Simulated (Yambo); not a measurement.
# TiTeSe (P3m1) in Yambo: further runs

Runs on TiTeSe. Level: PBEsol. Tasks: optical spectrum.

All numbers are computed with Yambo 5.3.0; they aren't measurements. Logs are shortened: lines on timing, memory, paths and dates and some standing lists are left out, and cuts for length are marked.

## Step 1: The crystal as given

Symmetry: P3m1, No. 156, trigonal system. The conventional cell has a = 3.685 Å, b = 3.685 Å, c = 6.635 Å, α = 90.00°, β = 90.00°, γ = 120.00°. Te (site symmetry 3m) has 3 Ti at 2.79 Å as nearest neighbours. Around Se (site symmetry 3m) lie 3 Ti at 2.54 Å. Ti (site symmetry 3m) is surrounded by 3 Se at 2.54 Å and 3 Te at 2.79 Å.

The cell comes from a database or a generator and needn't be the stable form of this composition.

## Step 2: Optical spectrum, PBEsol

The input, optics0.in:

```
optics
chi
Chimod= "IP"
% BndsRnXd
 1 | 42 |
%
% LongDrXd
 0 | 0 | 1 |
%
% QpntsRXd
 1 | 1 |
%
% EnRngeXd
 0 | 20 | eV
%
% DmRngeXd
 0.1 | 0.1 | eV
%
ETStpsXd= 150
```

The input, scf.in:

```
&CONTROL
  calculation = 'scf'
  prefix = 'pwscf'
  outdir = './tmp'
  pseudo_dir = './pseudo'
/
&SYSTEM
  ibrav = 0
  nat = 3
  ntyp = 3
  ecutwfc = 86
  nbnd = 31
  occupations = 'smearing'
  smearing = 'fd'
  degauss = 0.00367493
  force_symmorphic = .true.
/
&ELECTRONS
  conv_thr = 6d-10
  electron_maxstep = 120
  mixing_beta = 0.5
/
ATOMIC_SPECIES
Te   127.6000 Te.upf
Se    78.9710 Se.upf
Ti    47.8670 Ti.upf
CELL_PARAMETERS angstrom
   3.6851279116    0.0000000000    0.0000000000
  -1.8425639558    3.1914143876    0.0000000000
   0.0000000000    0.0000000000    6.6347506049
ATOMIC_POSITIONS crystal
Te     0.6666666667    0.3333333333    0.2516679400
Se     0.3333333333    0.6666666667    0.7696176800
Ti     0.0000000000    0.0000000000    0.9787153900
K_POINTS automatic
12 12 4 0 0 0
```

The input, nscf.in:

```
&CONTROL
  calculation = 'nscf'
  prefix = 'pwscf'
  outdir = './tmp'
  pseudo_dir = './pseudo'
/
&SYSTEM
  ibrav = 0
  nat = 3
  ntyp = 3
  ecutwfc = 86
  nbnd = 42
  occupations = 'smearing'
  smearing = 'fd'
  degauss = 0.00367493
  force_symmorphic = .true.
/
&ELECTRONS
  conv_thr = 1d-08
  diago_full_acc = .true.
  diago_thr_init = 1d-06
/
ATOMIC_SPECIES
Te   127.6000 Te.upf
Se    78.9710 Se.upf
Ti    47.8670 Ti.upf
CELL_PARAMETERS angstrom
   3.6851279116    0.0000000000    0.0000000000
  -1.8425639558    3.1914143876    0.0000000000
   0.0000000000    0.0000000000    6.6347506049
ATOMIC_POSITIONS crystal
Te     0.6666666667    0.3333333333    0.2516679400
Se     0.3333333333    0.6666666667    0.7696176800
Ti     0.0000000000    0.0000000000    0.9787153900
K_POINTS automatic
9 9 4 0 0 0
```

Potentials or basis: PseudoDojo 0.4.1 SR PBEsol standard.

Run with:

```sh
OMP_NUM_THREADS=1 pw.x -in scf.in > scf.out
OMP_NUM_THREADS=1 pw.x -in nscf.in > nscf.out
cd tmp/pwscf.save; p2y; mv SAVE ../..; cd ../..
OMP_NUM_THREADS=1 yambo
OMP_NUM_THREADS=1 yambo -F optics0.in -J optics0 -C optics0_out
```

Yambo's report:

```text
[... sections 02.01 to 02.04 as in the set-up run ...]

[... 5 lines left out ...]
  [X] Bosonic    Temperature                        :  0.258606E-1   300.100    [eV K]
  [X] Finite Temperature mode                       : yes
  [X] El. density                                   :  0.56389E+24 [cm-3]
  [X] Fermi Level                                   :  9.187134 [eV]

  [X] === Gaps and Widths ===
  [X] Conduction Band Min                           :  9.187134 [eV]
  [X] Valence Band Max                              :  9.187134 [eV]
  [X] Filled Bands                                  :  20
  [X] Metallic Bands                                :  21  23
  [X] Empty Bands                                   :   24   42

  [X] === Metallic Characters ===
  [X] N of el / N of met el                         :  44.00000   3.78296
  [X] Average metallic occ.                         :  0.315246

  [WARNING] [X] Metallic system

 [03] Transferred momenta grid and indexing
 ==========================================

 IBZ Q-points                                      :   43
 BZ  Q-points                                      :   324

 K/Q-points units:
 rlu = crystal or reduced units; cc = cartesian coordinates; iku = interal k-units

 Q [ 1]         [rlu]:  0.000000  0.000000  0.000000
 Q [ 2]         [rlu]:  0.000000  0.000000  0.250000
 Q [ 3]         [rlu]:  0.000000  0.000000 -0.500000
 Q [ 4]         [rlu]:  0.24472E-18  0.11111       0.0000
 Q [ 5]         [rlu]:  0.24472E-18  0.11111      0.25000
 Q [ 6]         [rlu]:  0.24472E-18  0.11111     -0.50000
 Q [ 7]         [rlu]:  0.48944E-18  0.22222       0.0000
 Q [ 8]         [rlu]:  0.48944E-18  0.22222      0.25000
 Q [ 9]         [rlu]:  0.48944E-18  0.22222     -0.50000
 Q [10]         [rlu]:  0.73416E-18  0.33333       0.0000
 Q [11]         [rlu]:  0.73416E-18  0.33333      0.25000
 Q [12]         [rlu]:  0.73416E-18  0.33333     -0.50000
 Q [13]         [rlu]:  0.97888E-18  0.44444       0.0000
 Q [14]         [rlu]:  0.97888E-18  0.44444      0.25000
 Q [15]         [rlu]:  0.97888E-18  0.44444     -0.50000
[... 26 lines left out ...]
 Q [42]         [rlu]: -0.111111 -0.333333  0.250000
 Q [43]         [rlu]: -0.222222 -0.333333  0.250000

 [04] Dipoles
 ============

  [04.01] Setup: observables and procedures
  =========================================

  [WARNING] [x,Vnl] slows the Dipoles computation. To neglect it rename the ns.kb_pp file
  [WF-Oscillators/G space/Transverse up loader] Normalization (few states)  min/max  :  0.58987E-17   1.0000

  [WR./optics0//ndb.dipoles]------------------------------------------------------
   Brillouin Zone Q/K grids (IBZ/BZ)                :    43   324    43   324
   RL vectors                                       :   8595 [WF]
   Fragmentation                                    : yes
   Electronic Temperature                           :  300.1000 [K]
   Bosonic    Temperature                           :  300.1000 [K]
   DIP band range                                   :    1   42
   DIP band range limits                            :  23  21
   DIP e/h energy range                             : -1.000000 -1.000000 [eV]
   RL vectors in the sum                            :   8595
   [r,Vnl] included                                 : yes
   Bands ordered                                    : yes
   Direct v evaluation                              : no
   Approach used                                    : G-space v
   Dipoles computed                                 : R V P [G-space]
   Wavefunctions                                    : Perdew, Burke & Ernzerhof SOL(X)+Perdew, Burke & Ernzerhof SOL(C)

  [WARNING] [r,Vnl^pseudo] included in position and velocity dipoles.

  [WARNING] In case H contains other non local terms, these are neglected

 [05] Optics
 ===========

 [X-CG] R(p) Tot o/o(of R):   16522  147756     100

 [WARNING] The system is a metal but Drude term not included.
```

It took 12 min on 1 thread of Arm Neoverse N1, shared host; peak memory 0.28 GiB.

What came out:

| Property | Result |
| --- | --- |
| Band gap on the k mesh, mean-field level | none (metal or under the smearing width) |

Dielectric function (along the field direction of the input):
```csv
energy (eV),real part,imaginary part
0.27,13.67,0.20
1.21,13.82,6.52
2.28,8.45,5.86
3.36,7.98,11.48
4.30,-1.20,6.66
5.37,1.45,6.30
6.44,2.25,5.05
7.52,-0.28,7.02
8.46,-1.85,3.86
9.53,-1.58,4.89
10.60,-1.48,2.47
11.68,-1.64,1.86
12.62,-1.28,1.19
13.69,-0.83,1.10
14.77,-0.68,0.66
15.84,-0.38,0.58
16.78,-0.27,0.29
17.85,-0.05,0.24
18.93,0.09,0.20
20.00,0.16,0.11
```

Caveat: the intraband (Drude) term of the metal is left out; the ground state has no gap, which makes the many-body step unreliable; spectra need much finer meshes, so this one isn't converged; independent-particle spectra lack excitons.

## Step 3: Optical spectrum, PBEsol

The input, optics1.in:

```
optics
chi
Chimod= "HARTREE"
% BndsRnXd
 1 | 42 |
%
NGsBlkXd= 3 Ry
% LongDrXd
 0 | 0 | 1 |
%
% QpntsRXd
 1 | 1 |
%
% EnRngeXd
 0 | 10 | eV
%
% DmRngeXd
 0.1 | 0.1 | eV
%
ETStpsXd= 300
```

scf.in is that of step 2.

nscf.in is that of step 2.

Potentials or basis: PseudoDojo 0.4.1 SR PBEsol standard.

Run with:

```sh
OMP_NUM_THREADS=1 pw.x -in scf.in > scf.out
OMP_NUM_THREADS=1 pw.x -in nscf.in > nscf.out
cd tmp/pwscf.save; p2y; mv SAVE ../..; cd ../..
OMP_NUM_THREADS=1 yambo
OMP_NUM_THREADS=1 yambo -F optics1.in -J optics1 -C optics1_out
```

Yambo's report:

```text
[... sections 02.01 to 02.04 as in the set-up run ...]

[... 5 lines left out ...]
  [X] Bosonic    Temperature                        :  0.258606E-1   300.100    [eV K]
  [X] Finite Temperature mode                       : yes
  [X] El. density                                   :  0.56389E+24 [cm-3]
  [X] Fermi Level                                   :  9.187134 [eV]

  [X] === Gaps and Widths ===
  [X] Conduction Band Min                           :  9.187134 [eV]
  [X] Valence Band Max                              :  9.187134 [eV]
  [X] Filled Bands                                  :  20
  [X] Metallic Bands                                :  21  23
  [X] Empty Bands                                   :   24   42

  [X] === Metallic Characters ===
  [X] N of el / N of met el                         :  44.00000   3.78296
  [X] Average metallic occ.                         :  0.315246

  [WARNING] [X] Metallic system

 [03] Transferred momenta grid and indexing
 ==========================================

 IBZ Q-points                                      :   43
 BZ  Q-points                                      :   324

 K/Q-points units:
 rlu = crystal or reduced units; cc = cartesian coordinates; iku = interal k-units

 Q [ 1]         [rlu]:  0.000000  0.000000  0.000000
 Q [ 2]         [rlu]:  0.000000  0.000000  0.250000
 Q [ 3]         [rlu]:  0.000000  0.000000 -0.500000
 Q [ 4]         [rlu]:  0.24472E-18  0.11111       0.0000
 Q [ 5]         [rlu]:  0.24472E-18  0.11111      0.25000
 Q [ 6]         [rlu]:  0.24472E-18  0.11111     -0.50000
 Q [ 7]         [rlu]:  0.48944E-18  0.22222       0.0000
 Q [ 8]         [rlu]:  0.48944E-18  0.22222      0.25000
 Q [ 9]         [rlu]:  0.48944E-18  0.22222     -0.50000
 Q [10]         [rlu]:  0.73416E-18  0.33333       0.0000
 Q [11]         [rlu]:  0.73416E-18  0.33333      0.25000
 Q [12]         [rlu]:  0.73416E-18  0.33333     -0.50000
 Q [13]         [rlu]:  0.97888E-18  0.44444       0.0000
 Q [14]         [rlu]:  0.97888E-18  0.44444      0.25000
 Q [15]         [rlu]:  0.97888E-18  0.44444     -0.50000
[... 26 lines left out ...]
 Q [42]         [rlu]: -0.111111 -0.333333  0.250000
 Q [43]         [rlu]: -0.222222 -0.333333  0.250000

 [04] Dipoles
 ============

  [04.01] Setup: observables and procedures
  =========================================

  [WARNING] [x,Vnl] slows the Dipoles computation. To neglect it rename the ns.kb_pp file
  [WF-Oscillators/G space/Transverse up loader] Normalization (few states)  min/max  :  0.58987E-17   1.0000

  [WR./optics1//ndb.dipoles]------------------------------------------------------
   Brillouin Zone Q/K grids (IBZ/BZ)                :    43   324    43   324
   RL vectors                                       :   8595 [WF]
   Fragmentation                                    : yes
   Electronic Temperature                           :  300.1000 [K]
   Bosonic    Temperature                           :  300.1000 [K]
   DIP band range                                   :    1   42
   DIP band range limits                            :  23  21
   DIP e/h energy range                             : -1.000000 -1.000000 [eV]
   RL vectors in the sum                            :   8595
   [r,Vnl] included                                 : yes
   Bands ordered                                    : yes
   Direct v evaluation                              : no
   Approach used                                    : G-space v
   Dipoles computed                                 : R V P [G-space]
   Wavefunctions                                    : Perdew, Burke & Ernzerhof SOL(X)+Perdew, Burke & Ernzerhof SOL(C)

  [WARNING] [r,Vnl^pseudo] included in position and velocity dipoles.

  [WARNING] In case H contains other non local terms, these are neglected

 [05] Optics
 ===========

 [X-CG] R(p) Tot o/o(of R):   16522  147756     100

 [WARNING] The system is a metal but Drude term not included.
```

o-optics1.eps_q1_inv_rpa_dyson:

```text
# Absorption @ Q(1):   0.00000000      0.00000000      1.00000000    [q->0 direction]
#
# [ X ] Hartree size                              :   43
# [GEN] GF Energies                               : Perdew, Burke & Ernzerhof SOL(X)+Perdew, Burke & Ernzerhof SOL(C)
# [GEN] Green`s Function                          : Retarded
#
# [GEN] Gauge                                     : Length
# [GEN] [r,Vnl] included                          : yes
#
#    E[1] [eV]          Im(eps)            Re(eps)            Im(eps_o)          Re(eps_o)
#
        0.000000          -0.95123E-15        9.048075          -0.19481E-17        13.42370
        0.033445           0.014717           9.050471           0.022247           13.42733
        0.066890           0.029561           9.057677           0.044684           13.43822
        0.100334           0.044660           9.069751           0.067505           13.45648
        0.133779           0.060153           9.086794           0.090914           13.48224
        0.167224           0.076188           9.108947           0.115135           13.51573
[... 292 lines left out ...]
        9.966555           2.971900          -0.694946           3.583175          -1.718466
        10.00000           2.972990          -0.653649           3.628697          -1.836468
#
```

Run time: 13 min. Hardware: 1 thread of Arm Neoverse N1, shared host; peak memory 0.75 GiB.

What came out:

* Band gap on the k mesh, mean-field level: none (metal or under the smearing width)

Dielectric function (along the field direction of the input):
```csv
energy (eV),real part,imaginary part
0.27,9.21,0.13
0.60,10.05,0.48
0.94,11.64,3.88
1.27,9.47,5.05
1.61,7.09,7.24
1.94,3.54,4.56
2.27,4.73,3.38
2.61,4.04,3.71
2.94,5.12,3.15
3.28,4.43,3.70
3.61,4.60,3.77
3.95,3.89,3.97
4.28,3.51,3.18
4.62,3.28,3.34
4.95,4.18,3.57
5.28,3.71,3.60
5.62,4.09,4.50
5.95,3.44,3.34
6.29,4.55,3.75
6.62,4.57,4.65
6.96,3.25,4.54
7.29,3.55,6.04
7.63,1.76,6.54
7.96,2.44,6.91
8.29,-0.74,7.37
8.63,-0.85,4.20
8.96,-0.21,3.59
9.30,0.02,3.37
9.63,-0.23,4.27
10.00,-0.65,2.97
```

Caveat: the intraband (Drude) term of the metal is left out; the ground state has no gap, which makes the many-body step unreliable; spectra need much finer meshes, so this one isn't converged; these spectra lack excitons. The run has no spin-orbit coupling, so splittings on Te are missing.

## Step 4: Optical spectrum, PBEsol

The input, optics2.in:

```
optics
chi
tddft
Chimod= "ALDA"
% BndsRnXd
 1 | 42 |
%
NGsBlkXd= 4 Ry
% LongDrXd
 0 | 0 | 1 |
%
% QpntsRXd
 1 | 1 |
%
% EnRngeXd
 0 | 20 | eV
%
% DmRngeXd
 0.3 | 0.3 | eV
%
ETStpsXd= 150
FxcGRLc= 4 Ry
VXCRLvcs= 4 Ry
```

scf.in is that of step 3.

nscf.in is that of step 3.

Potentials or basis: PseudoDojo 0.4.1 SR PBEsol standard.

Run with:

```sh
OMP_NUM_THREADS=1 pw.x -in scf.in > scf.out
OMP_NUM_THREADS=1 pw.x -in nscf.in > nscf.out
cd tmp/pwscf.save; p2y; mv SAVE ../..; cd ../..
OMP_NUM_THREADS=1 yambo
OMP_NUM_THREADS=1 yambo -F optics2.in -J optics2 -C optics2_out
```

Yambo's report:

```text
[... sections 02.01 to 02.04 as in the set-up run ...]

[... 5 lines left out ...]
  [X] Bosonic    Temperature                        :  0.258606E-1   300.100    [eV K]
  [X] Finite Temperature mode                       : yes
  [X] El. density                                   :  0.56389E+24 [cm-3]
  [X] Fermi Level                                   :  9.187134 [eV]

  [X] === Gaps and Widths ===
  [X] Conduction Band Min                           :  9.187134 [eV]
  [X] Valence Band Max                              :  9.187134 [eV]
  [X] Filled Bands                                  :  20
  [X] Metallic Bands                                :  21  23
  [X] Empty Bands                                   :   24   42

  [X] === Metallic Characters ===
  [X] N of el / N of met el                         :  44.00000   3.78296
  [X] Average metallic occ.                         :  0.315246

  [WARNING] [X] Metallic system

 [03] Transferred momenta grid and indexing
 ==========================================

 IBZ Q-points                                      :   43
 BZ  Q-points                                      :   324

 K/Q-points units:
 rlu = crystal or reduced units; cc = cartesian coordinates; iku = interal k-units

 Q [ 1]         [rlu]:  0.000000  0.000000  0.000000
 Q [ 2]         [rlu]:  0.000000  0.000000  0.250000
 Q [ 3]         [rlu]:  0.000000  0.000000 -0.500000
 Q [ 4]         [rlu]:  0.24472E-18  0.11111       0.0000
 Q [ 5]         [rlu]:  0.24472E-18  0.11111      0.25000
 Q [ 6]         [rlu]:  0.24472E-18  0.11111     -0.50000
 Q [ 7]         [rlu]:  0.48944E-18  0.22222       0.0000
 Q [ 8]         [rlu]:  0.48944E-18  0.22222      0.25000
 Q [ 9]         [rlu]:  0.48944E-18  0.22222     -0.50000
 Q [10]         [rlu]:  0.73416E-18  0.33333       0.0000
 Q [11]         [rlu]:  0.73416E-18  0.33333      0.25000
 Q [12]         [rlu]:  0.73416E-18  0.33333     -0.50000
 Q [13]         [rlu]:  0.97888E-18  0.44444       0.0000
 Q [14]         [rlu]:  0.97888E-18  0.44444      0.25000
 Q [15]         [rlu]:  0.97888E-18  0.44444     -0.50000
[... 26 lines left out ...]
 Q [42]         [rlu]: -0.111111 -0.333333  0.250000
 Q [43]         [rlu]: -0.222222 -0.333333  0.250000

 [04] Dipoles
 ============

  [04.01] Setup: observables and procedures
  =========================================

  [WARNING] [x,Vnl] slows the Dipoles computation. To neglect it rename the ns.kb_pp file
  [WF-Oscillators/G space/Transverse up loader] Normalization (few states)  min/max  :  0.58987E-17   1.0000

  [WR./optics2//ndb.dipoles]------------------------------------------------------
   Brillouin Zone Q/K grids (IBZ/BZ)                :    43   324    43   324
   RL vectors                                       :   8595 [WF]
   Fragmentation                                    : yes
   Electronic Temperature                           :  300.1000 [K]
   Bosonic    Temperature                           :  300.1000 [K]
   DIP band range                                   :    1   42
   DIP band range limits                            :  23  21
   DIP e/h energy range                             : -1.000000 -1.000000 [eV]
   RL vectors in the sum                            :   8595
   [r,Vnl] included                                 : yes
   Bands ordered                                    : yes
   Direct v evaluation                              : no
   Approach used                                    : G-space v
   Dipoles computed                                 : R V P [G-space]
   Wavefunctions                                    : Perdew, Burke & Ernzerhof SOL(X)+Perdew, Burke & Ernzerhof SOL(C)

  [WARNING] [r,Vnl^pseudo] included in position and velocity dipoles.

  [WARNING] In case H contains other non local terms, these are neglected

 [05] Optics
 ===========

 [xc] Functional : Perdew, Burke & Ernzerhof SOL(X)+Perdew, Burke & Ernzerhof SOL(C)
 [xc] LIBXC used to calculate xc functional
  PP Number of Atomic Species                      :  3
  NLCC RL compoments                               :   56877
 [X-CG] R(p) Tot o/o(of R):   16522  147756     100

 [WARNING] The system is a metal but Drude term not included.
```

Run time: 13 min. Hardware: 1 thread of Arm Neoverse N1, shared host; peak memory 0.76 GiB.

What came out:

```yaml
Band_gap_on_the_k_mesh_mean-field_level: none (metal or under the smearing width)
```

Dielectric function (along the field direction of the input):
```tsv
energy (eV)	real part	imaginary part
0.27	9.31	0.36
1.21	9.00	4.19
2.28	5.06	3.88
3.36	4.76	3.60
4.30	4.12	3.57
5.37	4.21	3.85
6.44	4.15	4.74
7.52	2.10	6.48
8.46	-0.91	5.18
9.53	-0.48	3.79
10.60	-0.57	2.78
11.68	-0.72	2.43
12.62	-0.85	1.78
13.69	-0.60	1.30
14.77	-0.53	0.94
15.84	-0.22	0.80
16.78	-0.21	0.61
17.85	-0.05	0.45
18.93	0.08	0.37
20.00	0.16	0.29
```

Caveat: the LDA kernel is used on GGA states, which is inconsistent by a few percent; the intraband (Drude) term of the metal is left out; the ground state has no gap, which makes the many-body step unreliable; spectra need much finer meshes, so this one isn't converged; these spectra lack excitons.

[end of part 1 of 2]
